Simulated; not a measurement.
# Lattice dynamics at Γ of Na₃OCl (Pm-3m)

Perturbation theory with PBEsol on the PBEsol cell, ground state and force constants on a 6×6×6 mesh. The values are computed, spin-unpolarised, and not measurements.

The symmetry is Pm-3m (No. 221, cubic); conventional cell a = 4.476 Å, 17.94 Å³ an atom. Na has 2 O at 2.24 Å and 4 Cl at 3.17 Å; Cl has 12 Na at 3.17 Å; O has 6 Na at 2.24 Å.

```cif
data_structure
_symmetry_space_group_name_H-M 'Pm-3m'
_symmetry_Int_Tables_number 221
_cell_length_a 4.4760
_cell_length_b 4.4760
_cell_length_c 4.4760
_cell_angle_alpha 90.000
_cell_angle_beta 90.000
_cell_angle_gamma 90.000
_cell_volume 89.68
loop_
_atom_site_label
_atom_site_type_symbol
_atom_site_symmetry_multiplicity
_atom_site_Wyckoff_symbol
_atom_site_fract_x
_atom_site_fract_y
_atom_site_fract_z
_atom_site_occupancy
Na1 Na 3 d 0.50000 0.00000 0.00000 1
Cl1 Cl 1 b 0.50000 0.50000 0.50000 1
O1 O 1 a 0.00000 0.00000 0.00000 1
```

Optical modes without the longitudinal term:
```json
{"ω (cm⁻¹)": "75", "degeneracy": "3", "IR intensity, summed over the level ((D/Å)²/amu)": "8.25"}
{"ω (cm⁻¹)": "92", "degeneracy": "3", "IR intensity, summed over the level ((D/Å)²/amu)": "0.00"}
{"ω (cm⁻¹)": "217", "degeneracy": "3", "IR intensity, summed over the level ((D/Å)²/amu)": "3.94"}
{"ω (cm⁻¹)": "404", "degeneracy": "3", "IR intensity, summed over the level ((D/Å)²/amu)": "13.93"}
```

All optical modes at Γ are real, from 75 to 404 cm⁻¹ without the longitudinal term; this says nothing of other wave vectors. With the long-range field the highest mode reaches 457 cm⁻¹. Of the real levels 3 are infrared active, the strongest at 404 cm⁻¹.

The electronic dielectric tensor ε∞ is 2.93 in all directions. With the ions relaxed, ε⁰ is 15.8 in all directions. Born charges, averaged over directions: Na +1.01, Cl -1.26, O -1.78 e.

For comparison, on the r2SCAN cell the mean ε∞ is 2.65 with r2SCAN (ground state on 6×6×6; least gap 2.74 eV), 2.88 with PBE (ground state on 6×6×6; least gap 2.19 eV).

Run times: 8 timed runs behind this took 2.9 to 65 s of wall time each (median 12 s), on 2 threads of AMD EPYC 7R13 (Zen 3). For example: PBE band structure (5 atoms), 2.9 s; r2SCAN single point (5 atoms), 5.4 s; PBEsol relaxation (5 atoms), 6.7 s; PBE relaxation (5 atoms), 8.6 s; r2SCAN relaxation (5 atoms), 16 s; PBEsol phonon run, 65 s. Launch command: `dft run input.yaml --threads 2 --pin off --max-ram 29491MiB --backend cpu --events-out ev --progress --plain --runs-dir out`. The times give a sense of scale, and aren't a controlled comparison. The hosts were shared, so the times are rough. The program was a development build.
